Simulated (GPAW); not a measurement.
# Mg2TeS (R3m) in GPAW: dielectric tensor with PBEsol

Aim: the dielectric tensor of Mg2TeS with PBEsol.

Program: GPAW 26.7.0. These are calculated values, not measurements. Logs are shortened: lines on timing, memory, paths and dates and some standing lists are left out, and cuts for length are marked. The log counts tension as positive stress, the text compression.

### 1 Starting point

It takes space group R3m (No. 160, trigonal). Conventional cell: a = 4.310 Å, b = 4.310 Å, c = 21.245 Å, α = 90.00°, β = 90.00°, γ = 120.00°. Te (site symmetry 3m) is surrounded by 4 Mg at 2.74 to 2.81 Å. Around S (site symmetry 3m) lie 4 Mg at 2.47 to 2.58 Å. Mg (site symmetry 3m) has 1 S at 2.47 Å and 3 Te at 2.74 Å as nearest neighbours. Mg (site symmetry 3m) has 3 S at 2.58 Å and 1 Te at 2.81 Å as nearest neighbours.

The cell comes from a database or a generator and needn't be the stable form of this composition.

### 2 Dielectric tensor, PBEsol

run.py

```python
import numpy as np
from ase import Atoms
from ase.dft.bandgap import bandgap
from ase.io import write
from gpaw import GPAW, PW, setup_paths
from gpaw.response.df import DielectricFunction

setup_paths.insert(0, '.')

atoms = Atoms(['Te', 'S', 'Mg', 'Mg'],
              cell=[[2.1547700298, 1.2440570568, 7.081509934],
                    [-2.1547700298, 1.2440570568, 7.081509934],
                    [0.0, -2.4881141135, 7.081509934]],
              scaled_positions=[[0.876903, 0.876903, 0.876903],
                                [0.373879, 0.373879, 0.373879],
                                [0.489945, 0.489945, 0.489945],
                                [0.00927567, 0.00927567, 0.00927567]],
              pbc=True)

calc = GPAW(mode=PW(600),
            xc='PBEsol',
            kpts={'size': (6, 6, 6), 'gamma': True},
            occupations={'name': 'fermi-dirac', 'width': 0.001},
            nbands=28,
            convergence={'density': 1e-06},
            maxiter=150,
            txt='gpaw.txt')
atoms.calc = calc
energy = atoms.get_potential_energy()
calc.write('gs.gpw')
write('result.traj', atoms)
print(f'Energy: {energy:.6f} eV')
print('Fermi level:', round(calc.get_fermi_level(), 4), 'eV')
print(f'Gap: {bandgap(calc)[0]:.4f} eV, direct: {bandgap(calc, direct=True)[0]:.4f} eV')

for size in [(7, 7, 7), (10, 10, 10)]:
    name = 'x'.join(str(n) for n in size)
    dense = calc.fixed_density(kpts={'size': size, 'gamma': True},
                               nbands=62, convergence={'bands': 56, 'eigenstates': 1e-7},
                               update_fermi_level=True, txt=f'dense-{name}.txt')
    dense.write(f'{name}.gpw', mode='all')
    df = DielectricFunction(f'{name}.gpw', frequencies=np.array([0.0]), hilbert=False, eta=0.001,
                            ecut=80, nbands=56, intraband=False, txt=f'df-{name}.txt')
    for xc in ['RPA', 'LR0.1', 'LR0.3']:
        for direction in ['x', 'y', 'z', [0, 1, 1], [1, 0, 1], [1, 1, 0]]:
            e0, e = df.get_macroscopic_dielectric_constant(xc=xc, direction=direction)
            print(f'{name} {xc} {direction}: {e0:.4f} without, {e:.4f} with local fields')
```

Potentials or basis: PAW data sets generated in the run's folder for this functional, pw.

The run is started by

```bash
> gpaw-setup -f PBEsol Mg S Te
> OMP_NUM_THREADS=1 python run.py
```

gpaw.txt:

```text
__  _  _
 | _ |_)|_||  |
 |__||  | ||/\| - 26.7.0

Input parameters:
  mode=PW(ecut=600.0),
  convergence={'density': 1e-06},
  kpts=MonkhorstPack(size=(6, 6, 6), gamma=True),
  maxiter=150,
  nbands=28,
  occupations=Occupations(name='fermi-dirac', width=0.001),
  xc=XC(name='PBEsol')

Diagonalizing LCAO Hamiltonian
Converting LCAO to pw mode

       Te

       Mg

       S

       Mg

Atoms  # Å, Bohr magnetons
|   | symbol |         x |        y |         z |    initial magnetic moments |
|---|--------|-----------|----------|-----------|-----------------------------|
| 0 |     Te |  0.000000 | 0.000000 | 18.629392 | ( 0.0000,  0.0000,  0.0000) |
| 1 |      S |  0.000000 | 0.000000 |  7.942884 | ( 0.0000,  0.0000,  0.0000) |
| 2 |     Mg | -0.000000 | 0.000000 | 10.408651 | ( 0.0000,  0.0000,  0.0000) |
| 3 |     Mg |  0.000000 | 0.000000 |  0.197057 | ( 0.0000,  0.0000,  0.0000) |

Unit cell  # Å
| periodic |         x |         y |        z |  lengths |    angles |
|----------|-----------|-----------|----------|----------|-----------|
|      yes |  2.154770 |  1.244057 | 7.081510 | 7.505897 | 33.366075 |
|      yes | -2.154770 |  1.244057 | 7.081510 | 7.505897 | 33.366075 |
|      yes |  0.000000 | -2.488114 | 7.081510 | 7.505897 | 33.366075 |

Number of symmetries: 6
Symmetry operations  # r_c * U_cc + t_c -> r_c
|   | kind |            matrix            |
|---|------|------------------------------|
| 0 |  E   |  1, 0, 0,  0, 1, 0,  0, 0, 1 |
| 1 |  σ   |  1, 0, 0,  0, 0, 1,  0, 1, 0 |
| 2 |  σ   |  0, 1, 0,  1, 0, 0,  0, 0, 1 |
| 3 |  C3  |  0, 1, 0,  0, 0, 1,  1, 0, 0 |
| 4 |  C3  |  0, 0, 1,  1, 0, 0,  0, 1, 0 |
| 5 |  σ   |  0, 0, 1,  0, 1, 0,  1, 0, 0 |

BZ-sampling:
  Number of BZ points: 216
  Number of IBZ points: 32

  Monkhorst-Pack size: [6, 6, 6]
  Monkhorst-Pack shift: [0.08333333333333333, 0.08333333333333333, 0.08333333333333333]

K-points  # in reciprocal-cell coordinates
|     |                                coordinates |     weight |
|-----|--------------------------------------------|------------|
|   0 | (  0.00000000,   0.00000000,   0.00000000) | 0.00462963 |
|   1 | (  0.16666667,   0.00000000,  -0.16666667) | 0.02777778 |
|   2 | (  0.16666667,   0.00000000,   0.00000000) | 0.02777778 |
|   3 | (  0.16666667,   0.16666667,  -0.16666667) | 0.02777778 |
|   4 | (  0.16666667,   0.16666667,   0.00000000) | 0.02777778 |
|   5 | (  0.16666667,   0.16666667,   0.16666667) | 0.00925926 |
|   6 | (  0.33333333,  -0.16666667,  -0.16666667) | 0.02777778 |
|   7 | (  0.33333333,   0.00000000,  -0.33333333) | 0.02777778 |
|   8 | (  0.33333333,   0.00000000,  -0.16666667) | 0.05555556 |
|   9 | (  0.33333333,   0.00000000,   0.00000000) | 0.02777778 |
| ... |                                            |            |
|  31 | (  0.50000000,   0.50000000,   0.50000000) | 0.00462963 |

Plane wave coefficients: 3832
Cutoff: 600.0 eV

Spin-components: 1 (collinear spins)
Bands:           28
Projectors:      20
Spin-degeneracy: 2
Datatype:        complex128

Parallelization:
  kpt:    1
  domain: 1
  band:   1

Density:
  Valence electrons: 32.0
  Components: 1
  Grid points: [45 45 45]
  Charge: 0.0  # |e|

Potential:
  Grid points: [45 45 45]

species:
  Te:
    name:    Tellurium
    Z:       52.0
    valence: 6
    core:    46
    charge:  0.0  # [|e|]
    compensation charges:
      type: gauss
      rc: 0.36  # [Å]
      lmax: 2
    cutoffs:
      filter: 2.09  # [Å]
      core: 3.17  # [Å]
    projectors
    | kind |    occ | energy [eV] | rcut [Å] |
    |------|--------|-------------|----------|
    |   5s |  2.000 |     -15.132 |    1.180 |
    |   5p |  4.000 |      -5.970 |    1.196 |
    |    s |        |      12.080 |    1.180 |
    |    p |        |      21.241 |    1.196 |
    |    d |        |       0.000 |    1.238 |

    Using partial waves for Te as LCAO basis

  S:
    name:    Sulfur
    Z:       16.0
    valence: 6
    core:    10
    charge:  0.0  # [|e|]
    compensation charges:
      type: gauss
      rc: 0.24  # [Å]
      lmax: 2
    cutoffs:
      filter: 1.77  # [Å]
      core: 1.66  # [Å]
    projectors
    | kind |    occ | energy [eV] | rcut [Å] |
    |------|--------|-------------|----------|
    |   3s |  2.000 |     -17.192 |    0.974 |
    |   3p |  4.000 |      -6.978 |    0.979 |
    |    s |        |      10.020 |    0.974 |
    |    p |        |      20.234 |    0.979 |
    |    d |        |       0.000 |    0.900 |

    Using partial waves for S as LCAO basis

  Mg:
    name:    Magnesium
    Z:       12.0
    valence: 10
    core:    2
    charge:  0.0  # [|e|]
    compensation charges:
      type: gauss
      rc: 0.33  # [Å]
      lmax: 2
    cutoffs:
      filter: 1.86  # [Å]
      core: 0.54  # [Å]
    projectors
    | kind |    occ | energy [eV] | rcut [Å] |
    |------|--------|-------------|----------|
    |   2s |  2.000 |     -79.588 |    1.090 |
    |   3s |  2.000 |      -4.679 |    1.090 |
    |   2p |  6.000 |     -46.550 |    1.085 |
    |   3p |  0.000 |      -1.306 |    1.085 |
    |    d |        |       0.000 |    1.037 |

    Using partial waves for Mg as LCAO basis

Reference energy: -206427.478571  # eV

eigensolver:
  PPCG
  Converge bands: occupied
  niter=2

density mixing:
  MSR1-Mixer
  Pratt-step length: 0.05
  Maximum mixing coefficient: 0.75
  Old densities: 10
  SVD Regularization: 0.005
  Good broyden scale: 1.0
  Trust region scale: 1.0
  Backstep threshold: 4.0
  History deletion threshold: 6.0
  Fourier metric: weight=20.0, sigma=0.015

occupation numbers:
  Fermi-Dirac:
    width: 0.0010  # eV

poisson solver:
  ecut: 4800.0  # eV

xc functional:
  name: PBEsol with 2 nearest neighbor stencil

convergence criteria:
- Maximum integral of absolute [dens]ity change: 1e-06 electrons / valence electron
- Maximum [total energy] change in last 3 cyles: 0.0005 eV / valence electron
- Maximum integral of absolute [eigenst]ate change: 4e-08 eV^2 / valence electron
maximum number of iterations: 150

SCF iterations
|iter     | |      energy | eigst |  dens |
|---------|-|-------------|-------|-------|
|iter:   1| |  -16.418906 | +0.07 |       |
|iter:   2| |  -16.296844 | -1.92 | -1.13 |
|iter:   3| |  -15.817636 | -1.59 | -1.17 |
|iter:   4| |  -15.823266 | -2.80 | -1.77 |
|iter:   5| |  -15.824318c| -3.43 | -2.19 |
|iter:   6| |  -15.823512c| -4.19 | -2.57 |
|iter:   7| |  -15.823532c| -5.85 | -3.29 |
|iter:   8| |  -15.823536c| -6.70 | -3.71 |
|iter:   9| |  -15.823536c| -7.85c| -4.42 |
|iter:  10| |  -15.823536c| -8.12c| -5.08 |
|iter:  11| |  -15.823536c| -8.76c| -5.68 |
|iter:  12| |  -15.823536c| -9.17c| -6.34c|

Converged in 12 steps
Energy contributions relative to reference atoms: (reference = -206427.478571)

Energy contributions:
  Kinetic:          15.163388
  Coulomb:         -14.409598
  Zero:              0.186704
  External:          0.000000
  Xc:              -16.764030
  Entropy:          -0.000000
  Spinorbit:         0.000000
  ----------------------------
  Free energy:     -15.823536
  Extrapolated:    -15.823536

dipole moment: (0.000000, 0.000000, 15.423358)  # |e|*Ang

Fermi level: 3.024
Eigenvalues  # (at kpt = [0.000, 0.000, 0.000])
| band index |      eig [eV] | occ [0-2] |
|------------|---------------|-----------|
|          0 |       -72.992 |     2.000 |
|        ... |               |           |
|          8 |        -9.542 |     2.000 |
|          9 |        -7.687 |     2.000 |
|         10 |        -1.424 |     2.000 |
|         11 |         0.733 |     2.000 |
|         12 |         0.733 |     2.000 |
|         13 |         1.676 |     2.000 |
|         14 |         2.594 |     2.000 |
|         15 |         2.594 |     2.000 |
|         16 |         3.973 |     0.000 |
|         17 |         6.228 |     0.000 |
|         18 |         8.119 |     0.000 |
|         19 |         8.119 |     0.000 |
|         20 |         8.303 |     0.000 |
|         21 |         8.369 |     0.000 |
|         22 |         8.369 |     0.000 |
|         23 |         9.476 |     0.000 |
|        ... |               |           |
|         27 |        12.231 |     0.000 |

Gap: 1.380 eV
Transition (v -> c):
  (s=0, k=0, n=15, [0.00, 0.00, 0.00]) -> (s=0, k=0, n=16, [0.00, 0.00, 0.00])
No difference between direct/indirect transitions
# Writing to gs.gpw (mode='')
```

Wall time 23 min (1 thread of Intel Xeon 6975P-C (Granite Rapids), shared host); peak memory 1.4 GiB.

Results:

- Free energy: -15.8235 eV
- Band gap on the k mesh: 1.38 eV, direct
- Electronic dielectric tensor (diagonal): 4.63, 4.63, 4.53

Electronic dielectric tensor:
```
4.63 0.00 0.00
0.00 4.63 0.00
0.00 0.00 4.53
```

Caveat: the long-wavelength limit can be off by a per cent or two; spin-orbit coupling is left out, which moves the levels of the heavy elements; the program warned that so skewed a cell can give wrong results.
